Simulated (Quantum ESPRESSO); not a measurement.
CaCd under changes of volume

One of the cells (27.637 Å³/atom); the others are scaled copies at fixed shape and fractional positions:

```
CELL_PARAMETERS angstrom
3.80926 0.00000 0.00000
0.00000 3.80926 0.00000
0.00000 0.00000 3.80926
ATOMIC_POSITIONS crystal
Cd 0.50000 0.50000 0.50000
Ca 0.00000 0.00000 0.00000
```

The cell comes from a database or a generator and needn't be the stable form of this composition.

```yaml
Program: Quantum ESPRESSO 7.5
Functional: PBE
Potentials_or_basis: SSSP 1.3 efficiency PBE
Cutoff: 816 eV
Density_cutoff: 6531 eV
k_mesh: 7 × 7 × 7
Occupations: fermi-dirac, width 0.05 eV
Spin: no spin polarisation
```

```csv
volume (Å³/atom),energy over the lowest point (meV/atom),pressure (GPa)
25.979,25.04,3.5
26.532,14.39,2.6
27.084,6.87,1.7
27.637,2.17,0.9
28.190,0.00,0.3
28.743,0.13,-0.4
29.295,?,?
```

Q: What does the run at 29.295 Å³/atom give?

A: Energy over the lowest point 2.30 meV/atom; pressure -0.9 GPa.

Worked out: A Birch-Murnaghan fit of order 3 (a polynomial in V^(-2/3)) to the other rows has its minimum at 28.43 Å³/atom with B0 = V·E''(V) = 33 GPa and B' = 4.3. It gives 2.32 meV/atom at 29.295 Å³/atom, against the run's 2.30, and -dE/dV = -0.9 GPa, against -0.9.

Energies are extrapolated to zero smearing.

Timing: 7 timed runs behind this (PBE single point; inputs of 2 atoms) took 22 to 30 s of wall time each (median 25 s), on one thread of Arm Neoverse V2. Launch command: `OMP_NUM_THREADS=1 pw.x -in pw.in > pw.out`. The hosts were shared with other jobs, which can slow a run.
